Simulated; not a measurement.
Density of states of a ZrSiPt cell (a crystal with Pt and Si atoms exchanged, relaxed), per eV and atom, broadened by Gaussian smearing of width 0.1 eV and averaged over bins of 0.3 eV, from 8 eV under the Fermi level at most up to where the solved bands end.

The calculation used DFT PBE, scalar-relativistic, plane waves, PAW.

Cutoff 420 eV; k points 5×5×5 on the computed 24-atom cell (Γ-centred); Gaussian smearing, width 0.10 eV; no spin polarisation.

```xyz
24
Lattice="6.6530 4.0095 0.1226 -6.6389 3.9856 -0.0669 0.1014 -3.9436 7.5655" Properties=species:S:1:pos:R:3 pbc="T T T"
Zr    0.2118    1.1226    5.1513
Zr    0.2063    4.9185    5.2681
Zr    3.1867    3.0748    1.4503
Zr   -3.4212    2.9923    1.3453
Zr    3.4703    1.0875    6.2822
Zr   -3.1469    0.9357    6.1684
Zr   -0.0560   -1.0548    2.2370
Zr   -0.0648    3.1269    2.4248
Si    1.8055    1.0419    2.9348
Si    1.9042    5.0541    3.0744
Pt    1.4841    2.9376    6.9105
Si    1.5656   -0.9046    6.6784
Si   -1.4763    4.9679    0.8522
Si   -1.4360    1.0061    0.8387
Si   -1.6618   -0.9924    4.5892
Si   -1.7468    3.0340    4.6309
Pt    1.0961    1.2066    0.6164
Si    1.3279    4.9614    0.7264
Pt    2.4565    3.0217    4.3205
Pt   -4.2621    3.0471    4.2737
Pt    4.3440    1.0405    3.3348
Pt   -2.1996    1.0338    3.2485
Pt   -0.9581   -0.9695    6.9822
Pt   -1.2892    3.0146    7.0220
```

| E − E_F (eV) | total | Pt 5d | Zr 4d | Si 3p | Pt 6s |
| --- | --- | --- | --- | --- | --- |
| -7.90 | 0.212 | 0.038 | 0.028 | 0.034 | 0.023 |
| -7.60 | 0.054 | 0.010 | 0.007 | 0.008 | 0.005 |
| -7.30 | 0.000 | 0.000 | 0.000 | 0.000 | 0.000 |
| -7.00 | 0.001 | 0.000 | 0.000 | 0.000 | 0.000 |
| -6.70 | 0.187 | 0.039 | 0.024 | 0.060 | 0.039 |
| -6.40 | 0.486 | 0.130 | 0.059 | 0.156 | 0.085 |
| -6.10 | 0.645 | 0.239 | 0.068 | 0.191 | 0.079 |
| -5.80 | 0.621 | 0.303 | 0.059 | 0.158 | 0.048 |
| -5.50 | 0.777 | 0.476 | 0.071 | 0.160 | 0.029 |
| -5.20 | 1.175 | 0.790 | 0.100 | 0.205 | 0.025 |
| -4.90 | 1.283 | 0.933 | 0.098 | 0.182 | 0.020 |
| -4.60 | 1.190 | 0.887 | 0.090 | 0.152 | 0.015 |
| -4.30 | 1.204 | 0.885 | 0.101 | 0.155 | 0.016 |
| -4.00 | 1.085 | 0.792 | 0.095 | 0.130 | 0.018 |
| -3.70 | 1.013 | 0.742 | 0.099 | 0.097 | 0.019 |
| -3.40 | 0.967 | 0.698 | 0.107 | 0.082 | 0.024 |
| -3.10 | 0.848 | 0.569 | 0.114 | 0.082 | 0.024 |
| -2.80 | 0.781 | 0.465 | 0.136 | 0.095 | 0.025 |
| -2.50 | 0.753 | 0.389 | 0.153 | 0.123 | 0.023 |
| -2.20 | 0.674 | 0.273 | 0.167 | 0.150 | 0.021 |
| -1.90 | 0.636 | 0.210 | 0.189 | 0.165 | 0.016 |
| -1.60 | 0.616 | 0.170 | 0.214 | 0.162 | 0.014 |
| -1.30 | 0.540 | 0.129 | 0.210 | 0.141 | 0.011 |
| -1.00 | 0.680 | 0.154 | 0.293 | 0.162 | 0.011 |
| -0.70 | 0.630 | 0.127 | 0.307 | 0.127 | 0.010 |
| -0.40 | 0.587 | 0.114 | 0.313 | 0.097 | 0.009 |
| -0.10 | 0.470 | 0.091 | 0.261 | 0.069 | 0.007 |
| 0.20 | 0.467 | 0.092 | 0.267 | 0.062 | 0.006 |
| 0.50 | 0.425 | 0.083 | 0.260 | 0.047 | 0.005 |
| 0.80 | 0.487 | 0.092 | 0.305 | 0.050 | 0.005 |
| 1.10 | 0.494 | 0.081 | 0.324 | 0.044 | 0.007 |

The columns after the total are the largest Löwdin projections on the valence shells of the potentials, so they needn't add up, and the weight of a shell that a potential lacks goes to other orbitals. The cell has no gap on the mesh.

Spin-orbit coupling is left out, which matters for the bands of heavy elements.

Cost: 2 runs of about 26 core-minutes in all (earlier runs that led there not counted), on Arm Neoverse V1 (shared hosts).